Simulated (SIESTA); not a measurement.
HgS: equation of state with OLYP

HgS:

```xyz
2
Lattice="0.0000 2.9259 2.9259 2.9259 0.0000 2.9259 2.9259 2.9259 0.0000" Properties=species:S:1:pos:R:3 pbc="T T T"
Hg    0.0000    0.0000    0.0000
S     4.3888    4.3888    4.3888
```

Measurements of this composition are mostly on another form, of space group No. 152.

```
Program             : SIESTA 5.4.2
Task                : equation of state
Functional          : OLYP
Potentials or basis : PseudoDojo 0.4 standard (PBE files)
Basis               : DZP (energy shift 0.002 Ry)
Grid cutoff         : 800 Ry
Energy shift        : 0.002 Ry
k mesh              : 8 × 8 × 8
Occupations         : fermi-dirac, width 0.05 eV
Spin                : no spin polarisation
```

The equilibrium volume is 28.50 Å³/atom (rough: see the caveat). The bulk modulus is 42 GPa (rough).

Energy against volume, from the lowest point:
```
volume (Å³/atom)  energy (meV/atom)
          23.544             141.92
          24.045             105.71
          24.546              75.32
          25.047              49.90
          25.548              29.26
          26.049              12.73
          26.550               0.00
```

All runs of the series together: 2.5 min on 1 thread of Arm Neoverse V1 (shared host).

Caveat: the minimum lies near or beyond the end of the volumes run; semicore shells carry a single zeta, which can move pressures by several GPa and volumes by a few percent; the potentials were made for another functional, which shifts forces and pressure; the basis of atomic orbitals isn't converged, which shifts pressures, moduli and gaps. The run has no spin-orbit coupling, so splittings on Hg are missing.
